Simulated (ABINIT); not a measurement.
# Cu3Pt (Pm-3m) in ABINIT: further runs

The runs below take Cu3Pt through single point, with PBE, PBEsol.

Everything below comes from runs of ABINIT 10.8.3 (patched build). Logs are shortened: lines on timing, memory, paths and dates and some standing lists are left out, and cuts for length are marked. The log counts tension as positive stress, the text compression.

**1. Starting point**

Symmetry: Pm-3m, No. 221, cubic system. The conventional cell has a = 3.710 Å, b = 3.710 Å, c = 3.710 Å, α = 90.00°, β = 90.00°, γ = 90.00°. Pt (site symmetry m-3m) has 12 Cu at 2.62 Å as nearest neighbours. Cu (site symmetry 4/mmm) has 4 Pt at 2.62 Å and 8 Cu at 2.62 Å as nearest neighbours.

**2. Single point, PBE**

run.abi reads:

```
# Pseudopotentials
pp_dirpath "./"
pseudos "Pt.GGA_PBE-JTH.xml, Cu.GGA_PBE-JTH.xml"

# Structure
acell 3*1.0
rprim
     7.0108839224     0.0000000000     0.0000000000
     0.0000000000     7.0108839224     0.0000000000
     0.0000000000     0.0000000000     7.0108839224
ntypat 2
znucl 78 29
natom 4
typat 1 2 2 2
xred
     0.0000000000     0.0000000000     0.0000000000
     0.5000000000     0.5000000000     0.0000000000
     0.5000000000     0.0000000000     0.5000000000
     0.0000000000     0.5000000000     0.5000000000

# Plane-wave basis
ecut 26.0
pawecutdg 48.0
pawxcdev 0

# k points
kptopt 1
ngkpt 7 7 7
nshiftk 1
shiftk 0.0 0.0 0.0

# Exchange and correlation
ixc 11

# Bands and occupations
nband 41
occopt 3
tsmear 0.00183747

# SCF cycle
nstep 100
tolvrs 1.0e-9

# Output
iomode 3
prtwf 0
prtden 0
prteig 0
prtebands 0
enunit 1
```

Potentials or basis: JTH PAW PBE v2.0.

The run is started by

```
$ abinit run.abi > log 2>&1
```

run.abo:

```text
.Version 10.8.3 of ABINIT
 Symmetries : space group Pm -3 m (#221); Bravais cP (primitive cubic)
================================================================================
 Values of the parameters that define the memory need of the present run
     intxc =       0    ionmov =       0      iscf =      17    lmnmax =      18
     lnmax =       6     mgfft =      36  mpssoang =       3    mqgrid =    3001
     natom =       4  nloc_mem =       2    nspden =       1   nspinor =       1
    nsppol =       1      nsym =      48    n1xccc =       1    ntypat =       2
    occopt =       3   xclevel =       2
       mpw =        2224          nfft =       46656          nkpt =          20
 PAW method is used; the additional fine FFT grid is defined by:
   mgfftf=        45    nfftf =     91125
================================================================================
================================================================================

--------------------------------------------------------------------------------
------------- Echo of variables that govern the present computation ------------
--------------------------------------------------------------------------------
 -outvars: echo values of preprocessed input variables --------
            acell      1.0000000000E+00  1.0000000000E+00  1.0000000000E+00 Bohr
              amu      1.95080000E+02  6.35460000E+01
             ecut      2.60000000E+01 Hartree
           enunit           1
              ixc          11
         kptrlatt        7    0    0      0    7    0      0    0    7
          kptrlen      4.90761875E+01
            natom           4
            nband          41
            ngfft          36      36      36
          ngfftdg          45      45      45
             nkpt          20
            nstep         100
             nsym          48
           ntypat           2
           occopt           3
        pawecutdg      4.80000000E+01 Hartree
         pawxcdev           0
           prtden           0
        prtebands           0
           prteig           0
            prtwf           0
            rprim      7.0108839224E+00  0.0000000000E+00  0.0000000000E+00
                       0.0000000000E+00  7.0108839224E+00  0.0000000000E+00
                       0.0000000000E+00  0.0000000000E+00  7.0108839224E+00
          spgroup         221
           tolvrs      1.00000000E-09
           tsmear      1.83747000E-03 Hartree
            typat      1  2  2  2
           useylm           1
           xangst      0.0000000000E+00  0.0000000000E+00  0.0000000000E+00
                       1.8549999988E+00  1.8549999988E+00  0.0000000000E+00
                       1.8549999988E+00  0.0000000000E+00  1.8549999988E+00
[... 180 lines left out ...]
 frms,max,avg= 0.0000000E+00 0.0000000E+00   0.000E+00  0.000E+00  0.000E+00 h/b

 cartesian forces (eV/Angstrom) at end:
    1     -0.00000000000000    -0.00000000000000    -0.00000000000000
    2     -0.00000000000000    -0.00000000000000    -0.00000000000000
    3     -0.00000000000000    -0.00000000000000    -0.00000000000000
    4     -0.00000000000000    -0.00000000000000    -0.00000000000000
 frms,max,avg= 0.0000000E+00 0.0000000E+00   0.000E+00  0.000E+00  0.000E+00 e/A
 length scales=  1.000000000000  1.000000000000  1.000000000000 bohr
              =  0.529177210544  0.529177210544  0.529177210544 angstroms
 Fermi (or HOMO) energy (eV) =   7.30166   Average Vxc (eV)= -12.05467
 Eigenvalues (   eV  ) for nkpt=  20  k points:
 kpt#   1, nband= 41, wtk=  0.00292, kpt=  0.0000  0.0000  0.0000 (reduced coord)
-104.89497 -104.88545 -104.88545  -62.29345  -62.29345  -62.29345  -62.25575  -62.25575
 -62.25575  -62.23952  -62.23952  -62.23952   -1.93536    1.87659    1.87659    2.74465
   2.74465    2.74465    2.96522    4.63334    4.63334    4.63334    5.52107    5.52107
   5.97339    6.10883    6.10883    6.10883    6.62646    6.62646    7.18338    7.18338
   7.18338    9.13835    9.13835    9.13835   14.41887   16.12089   16.12089   19.04390
  19.04390
 prteigrs : prtvol=0 or 1, do not print more k-points.

--- !EnergyTerms
iteration_state     : {dtset: 1, }
comment             : Components of total free energy in Hartree
kinetic             :  4.07816164931512E+01
hartree             :  1.42250438016274E+02
xc                  : -1.10671358028908E+01
Ewald energy        : -3.76724187704360E+02
psp_core            :  2.79055971476829E+01
local_psp           : -3.50056078180530E+02
PAW spherical_terms : -9.40224825970893E+01
internal            : -6.20932232627762E+02
'-kT*entropy'       : -6.55349950340072E-04
total_energy        : -6.20932887977712E+02
total_energy_eV     : -1.68964446475940E+04
...

--- !EnergyTermsDC
iteration_state     : {dtset: 1, }
comment             : '"Double-counting" decomposition of free energy'
band_energy         : -5.71472433151196E+01
Ewald energy        : -3.76724187704360E+02
psp_core            :  2.79055971476829E+01
xc_dc               : -1.39409033582753E+02
PAW spherical_terms : -7.55573729838999E+01
internal            : -6.20932240438450E+02
'-kT*entropy'       : -6.55349950340072E-04
total_energy_dc     : -6.20932895788400E+02
total_energy_dc_eV  : -1.68964448601336E+04
...

--- !EnergyTermsWithPAWCore
iteration_state     : {dtset: 1, }
comment             : 'Components of total free energy, including PAW core contributions'
Total energy        : -2.33787202046518E+04
Total energy DC     : -2.33787202124625E+04
Total energy (eV)   : -6.36167385425500E+05
Total energy DC (eV): -6.36167385638039E+05
...

 Cartesian components of stress tensor (hartree/bohr^3)
  sigma(1 1)= -9.28724219E-05  sigma(3 2)=  0.00000000E+00
  sigma(2 2)= -9.28724219E-05  sigma(3 1)=  0.00000000E+00
  sigma(3 3)= -9.28724219E-05  sigma(2 1)=  0.00000000E+00

-Cartesian components of stress tensor (GPa)         [Pressure=  2.7324E+00 GPa]
- sigma(1 1)= -2.73240099E+00  sigma(3 2)=  0.00000000E+00
- sigma(2 2)= -2.73240099E+00  sigma(3 1)=  0.00000000E+00
- sigma(3 3)= -2.73240099E+00  sigma(2 1)=  0.00000000E+00

== END DATASET(S) ==============================================================
================================================================================

 -outvars: echo values of variables after computation  --------
            acell      1.0000000000E+00  1.0000000000E+00  1.0000000000E+00 Bohr
           etotal     -6.2093289579E+02
            fcart     -0.0000000000E+00 -0.0000000000E+00 -0.0000000000E+00
                      -0.0000000000E+00 -0.0000000000E+00 -0.0000000000E+00
                      -0.0000000000E+00 -0.0000000000E+00 -0.0000000000E+00
                      -0.0000000000E+00 -0.0000000000E+00 -0.0000000000E+00
            rprim      7.0108839224E+00  0.0000000000E+00  0.0000000000E+00
                       0.0000000000E+00  7.0108839224E+00  0.0000000000E+00
                       0.0000000000E+00  0.0000000000E+00  7.0108839224E+00
           strten     -9.2872421925E-05 -9.2872421925E-05 -9.2872421925E-05
                       0.0000000000E+00  0.0000000000E+00  0.0000000000E+00
           xangst      0.0000000000E+00  0.0000000000E+00  0.0000000000E+00
                       1.8549999988E+00  1.8549999988E+00  0.0000000000E+00
                       1.8549999988E+00  0.0000000000E+00  1.8549999988E+00
                       0.0000000000E+00  1.8549999988E+00  1.8549999988E+00
             xred      0.0000000000E+00  0.0000000000E+00  0.0000000000E+00
                       5.0000000000E-01  5.0000000000E-01  0.0000000000E+00
                       5.0000000000E-01  0.0000000000E+00  5.0000000000E-01
                       0.0000000000E+00  5.0000000000E-01  5.0000000000E-01
 Calculation completed.
```

Wall time 2.4 min (1 thread of Arm Neoverse V1, shared host); peak memory 0.16 GiB.

What came out:

```
Free energy                                           : -16896.4449 eV
Pressure                                              : 2.7 GPa
Band gap on the k mesh                                : none (metal or under the smearing width)
Valence electrons inside the program's atomic spheres : Pt 8.66; Cu 17.36
```

Spin-orbit coupling is left out, which matters for the levels of Pt.

**3. Single point, PBE (atoms moved at random, drawn with an rms of 0.05 Å)**

run.abi reads:

```
# Pseudopotentials
pp_dirpath "./"
pseudos "Pt.GGA_PBE-JTH.xml, Cu.GGA_PBE-JTH.xml"

# Structure
acell 7.0108839224 7.0108839224 7.0108839224
rprim
     1.0000000000     0.0000000000     0.0000000000
     0.0000000000     1.0000000000     0.0000000000
     0.0000000000     0.0000000000     1.0000000000
ntypat 2
znucl 78 29
natom 4
typat 1 2 2 2
xred
     0.0087130000    -0.0062330000    -0.0076310000
     0.5030910000     0.5043090000     0.0055050000
     0.4873510000     0.0059670000     0.5037610000
     0.0108670000     0.5049330000     0.5240350000
chkprim 0
chksymtnons 0
tolsym 1.0e-6

# Plane-wave basis
ecut 26.0
pawecutdg 48.0
pawxcdev 0

# k points
kptopt 1
ngkpt 7 7 7
nshiftk 1
shiftk 0.0 0.0 0.0

# Exchange and correlation
ixc 11

# Bands and occupations
nband 41
occopt 3
tsmear 0.05 eV

# SCF cycle
nstep 100
tolvrs 1.0e-9

# Output
iomode 3
prtwf 0
prteig 0
prtebands 0
enunit 2
prtden 1
prtvha 1
prtvclmb 1
prtpot 1
```

Potentials or basis: JTH PAW PBE v2.0.

The run is started by

```
$ abinit run.abi > log 2>&1
```

Wall time 24 min (1 thread of Arm Neoverse V1, shared host); peak memory 0.48 GiB.

It converged, with:

```yaml
Free_energy: -16896.3556 eV
Pressure: 3.9 GPa
Largest_force: 1.206 eV/Å
Band_gap_on_the_k_mesh: none (metal or under the smearing width)
Valence_electrons_inside_the_program's_atomic_spheres: Pt 8.69; Cu 17.36, 17.37
```

Forces in eV/Å, atoms in the order of the input:
```
Pt  -0.591  0.480  0.935
Cu   0.224 -0.206  0.170
Cu   0.666 -0.019 -0.263
Cu  -0.299 -0.256 -0.842
```

Stress tensor (GPa, compression positive):
```
 3.55 -0.07 -0.35
-0.07  4.17  0.53
-0.35  0.53  3.95
```

Levels at points of the mesh, in eV from the Fermi level:
| k point | band 29 | band 30 | band 31 | band 32 | band 33 | band 34 | band 35 | band 36 | band 37 | band 38 |
| --- | --- | --- | --- | --- | --- | --- | --- | --- | --- | --- |
| (0.00, 0.00, 0.00) | -0.71 | -0.68 | -0.15 | -0.14 | -0.13 | 1.85 | 1.86 | 1.89 | 7.10 | 8.76 |

Spin-orbit coupling is left out, which matters for the levels of Pt.

**4. Single point, PBEsol (atoms moved at random, drawn with an rms of 0.05 Å)**

run.abi reads:

```
pp_dirpath "./"
pseudos "Pt.upf, Cu.upf"

acell 3*1.0
rprim
     7.0108839224     0.0000000000     0.0000000000
     0.0000000000     7.0108839224     0.0000000000
     0.0000000000     0.0000000000     7.0108839224
ntypat 2
znucl 78 29
natom 4
typat 1 2 2 2
xred
     0.0087130000    -0.0062330000    -0.0076310000
     0.5030910000     0.5043090000     0.0055050000
     0.4873510000     0.0059670000     0.5037610000
     0.0108670000     0.5049330000     0.5240350000
chkprim 0
chksymtnons 0
tolsym 1.0e-6

ecut 46.0

kptopt 1
ngkpt 7 7 7
nshiftk 1
shiftk 0.0 0.0 0.0

ixc -116133

nband 45
occopt 3
tsmear 0.05 eV

nstep 100
tolvrs 1.0e-10

iomode 3
prtwf 0
prtden 0
prteig 0
prtebands 0
enunit 2
```

Potentials or basis: PseudoDojo NC SR PBEsol v0.4.1 standard.

The run is started by

```
$ abinit run.abi > log 2>&1
```

Wall time 36 min (1 thread of AMD EPYC 7R13 (Zen 3), shared host); peak memory 0.68 GiB.

It converged, with:

```
Free energy                                           : -19019.2923 eV
Pressure                                              : -5.3 GPa
Largest force                                         : 1.102 eV/Å
Band gap on the k mesh                                : none (metal or under the smearing width)
Valence electrons inside the program's atomic spheres : Pt 14.52; Cu 17.33, 17.34
```

Forces on the atoms (eV/Å):
```
Pt  -0.534  0.440  0.857
Cu   0.198 -0.192  0.149
Cu   0.604 -0.018 -0.242
Cu  -0.267 -0.231 -0.764
```

Stress tensor (GPa, compression positive):
```
-5.65 -0.07 -0.32
-0.07 -5.09  0.51
-0.32  0.51 -5.26
```

Levels at points of the mesh, in eV from the Fermi level:
```tsv
k point	band 33	band 34	band 35	band 36	band 37	band 38	band 39	band 40	band 41	band 42
(0.00, 0.00, 0.00)	-0.67	-0.64	-0.13	-0.12	-0.11	1.77	1.78	1.82	7.07	8.70
```

**5. The runs side by side**

| level | potentials or basis | cell | cutoff (eV) | fine-grid cutoff | gap on the mesh (eV) | pressure (GPa) | largest force (eV/Å) |
| --- | --- | --- | --- | --- | --- | --- | --- |
| PBE | JTH PAW PBE v2.0 | as given | 707 | 1306.15 eV | none | 2.7 | - |
| PBE | JTH PAW PBE v2.0 | atoms moved at random, drawn with an rms of 0.05 Å | 707 | 1306.15 eV | none | 3.9 | 1.21 |
| PBEsol | PseudoDojo NC SR PBEsol v0.4.1 standard | atoms moved at random, drawn with an rms of 0.05 Å | 1252 | - | none | -5.3 | 1.10 |

Alike in all rows: task single point; no spin polarisation; k mesh 7 × 7 × 7; smearing fermi-dirac 0.05 eV.

Total energies depend on the potentials used, so only differences within one code and one set of settings carry meaning.
